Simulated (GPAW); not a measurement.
Write an ASE script for GPAW 26.7.0 that does the following.

| Quantity | Value |
| --- | --- |
| Task | equation of state |
| Functional | BP86 |
| Potentials or basis | PAW data sets generated in the run's folder for this functional |
| Cutoff | 600 eV |
| Basis | pw |
| k mesh | 6 × 6 × 6 |
| Occupations | fermi-dirac, width 0.05 eV |
| Spin | no spin polarisation |
| Maxiter | 150 |
| Eos scales | [0.94, 0.96, 0.98, 1.0, 1.02, 1.04, 1.06] |

Crystal: HgTe (Coloradoite).

```
Hg Te
1.0
     0.00000    3.21450    3.21450
     3.21450    0.00000    3.21450
     3.21450    3.21450    0.00000
Hg Te
1 1
Direct
  0.00000 0.00000 0.00000
  0.25000 0.25000 0.25000
```

The input as run:

run.py

```python
from ase.eos import EquationOfState
from ase.io import Trajectory
from ase.spacegroup import crystal
from ase.units import GPa
from gpaw import GPAW, PW, setup_paths

setup_paths.insert(0, '.')

# Hg 4a
# Te 4c
atoms = crystal(['Hg', 'Te'],
                basis=[[0.0, 0.0, 0.0],
                       [0.25, 0.25, 0.25]],
                spacegroup=216, setting=1,  # F-43m
                cellpar=[6.429, 6.429, 6.429, 90.0, 90.0, 90.0],
                primitive_cell=True)

traj = Trajectory('eos.traj', 'w')
volumes, energies = [], []
for x in [0.94, 0.96, 0.98, 1.0, 1.02, 1.04, 1.06]:
    a = atoms.copy()
    a.set_cell(atoms.cell * x**(1 / 3), scale_atoms=True)
    calc = GPAW(mode=PW(600),
                xc='GGA_X_B88+GGA_C_P86',
                kpts={'size': (6, 6, 6), 'gamma': True},
                occupations={'name': 'fermi-dirac', 'width': 0.05},
                nbands=18,
                convergence={'density': 1e-05, 'energy': 1e-05},
                maxiter=150,
                txt=f'eos-{x:.2f}.txt')
    a.calc = calc
    energies.append(a.get_potential_energy(force_consistent=True))
    volumes.append(a.get_volume())
    p = -a.get_stress()[:3].mean() / GPa
    calc.write(f'eos-{x:.2f}.gpw')
    traj.write(a)
    print(f'{x:.2f} {volumes[-1]:10.4f} A^3 {energies[-1]:14.6f} eV {p:9.3f} GPa', flush=True)

v0, e0, B = EquationOfState(volumes, energies, eos='birchmurnaghan').fit()
print(f'V0 = {v0:.4f} A^3, E0 = {e0:.6f} eV, B0 = {B / GPa:.2f} GPa')
```

Potentials or basis: PAW data sets generated in the run's folder for this functional, pw.

Run with:

```bash
$ gpaw-setup -f GGA_X_B88+GGA_C_P86 Hg Te
$ OMP_NUM_THREADS=1 python run.py
```

It gave:

The equilibrium volume is 36.94 Å³/atom (rough: see the caveat) and the bulk modulus is 34 GPa (rough).

Caveat: the minimum lies near or beyond the end of the volumes run.

It took 110 s on 1 thread of Arm Neoverse V1, with other jobs on the host, peak memory 0.23 GiB.
